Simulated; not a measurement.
**PtSb (SbPt-type): zero-pressure volume and bulk modulus with r²SCAN + rVV10**

The task here is to estimate one member of a computed series from the others.

Computed with an electronic-structure code (DFT r²SCAN + rVV10, scalar-relativistic, plane waves, PAW, unless a step's input says otherwise).

1 further run of the same task is left out (set aside as unsound or not needed). Runs told in other sessions of the task aren't counted.

**The starting structure**

It takes space group P6_3/mmc (No. 194, hexagonal). Conventional cell: a = 4.108 Å, b = 4.108 Å, c = 5.531 Å, α = 90.00°, β = 90.00°, γ = 120.00°. Sb (site symmetry -6m2) has 6 Pt at 2.75 Å in its first shell of neighbours. Around Pt (site symmetry -3m) lie 6 Sb at 2.75 Å and 2 Pt at 2.77 Å.

Structure file:

```cif
data_structure
_symmetry_space_group_name_H-M 'P 1'
_symmetry_Int_Tables_number 1
_cell_length_a 4.1079
_cell_length_b 4.1079
_cell_length_c 5.5311
_cell_angle_alpha 90.000
_cell_angle_beta 90.000
_cell_angle_gamma 120.000
_cell_volume 80.83
loop_
_atom_site_label
_atom_site_type_symbol
_atom_site_fract_x
_atom_site_fract_y
_atom_site_fract_z
_atom_site_occupancy
Sb1 Sb 0.33333 0.66667 0.25000 1
Sb2 Sb 0.66667 0.33333 0.75000 1
Pt1 Pt 0.00000 0.00000 0.00000 1
Pt2 Pt 0.00000 0.00000 0.50000 1
```

An earlier run on this cell at PBE gave 8.48 GPa at 20.208 Å³/atom (6×6×4 mesh), a metal on this mesh. The cell is compressed at this level.

The first run:

File input.yaml:

```yaml
crystal:
  lattice:
    - [4.107882388, 0.0, 0.0]
    - [-2.053941194, 3.5575305037, 0.0]
    - [0.0, 0.0, 5.5310770239]
  atoms:
    - { symbol: Sb, position: [0.3333333333, 0.6666666667, 0.25] }
    - { symbol: Sb, position: [0.6666666667, 0.3333333333, 0.75] }
    - { symbol: Pt, position: [0.0, 0.0, 0.0] }
    - { symbol: Pt, position: [0.0, 0.0, 0.5] }
basis:
  ecutwfc: 500
  ecutrho_ratio: 4
kpoints:
  mp_grid: { grid: [6, 6, 4] }
hamiltonian:
  xc: r2scan
  dispersion: rvv10
scf:
  occupations: { method: gaussian, width: 0.05 }
output:
  forces: true
  stress: true
  eigenvalues: true
relax:
  f_tol: 0.02
  max_steps: 40
  cell: { stress_tol: 0.2, fix: [volume] }
```

On the command line:

```sh
> dft run input.yaml --threads 4 --pin off --max-ram 8192MiB --backend cpu --events-out ev --progress --plain --runs-dir out
```

Steps of the session up to this table: At the given cell; Stepping to 20.650 Å³/atom; Volume × 0.98 of the new zero; Volume × 1.02 of the new zero; Volume × 0.96 of the new zero; Volume × 1.04 of the new zero.

One of the session's tables, all rows but one given; the rest of the session is left out.

It belongs to the step «Energy and pressure against volume». 

| volume (Å³/atom) | energy (meV/atom) | pressure (GPa) |
| --- | --- | --- |
| 19.824 | 16.05 | 6.61 |
| 20.237 | 3.70 | 3.05 |
| 20.650 | 0.00 | -0.11 |
| 21.063 | ? | ? |
| 21.476 | 14.69 | -5.36 |

Estimate the missing values for volume (Å³/atom) = 21.063.

Worked estimate for «energy (meV/atom)». A straight line through the neighbours (20.650, 0.00) and (21.476, 14.69) gives 0.00 + (14.69 − 0.00) × (21.063 − 20.650) / (21.476 − 20.650) = 7.35; a parabola fitted to 3 rows on both sides gives 3.66.

The run gave: energy (meV/atom): 3.97; pressure (GPa): -2.90. In «energy (meV/atom)» the line misses by +3.38 and the parabola by -0.31.

Cost: 7 of the runs behind this (inputs of 4 atoms) took 5.9 to 18 s of wall time each (median 13 s), on 4 threads of Arm Neoverse V1. For example: PBE fixed-volume relaxation, 5.9 s. The hosts were shared, and the program was a development build.
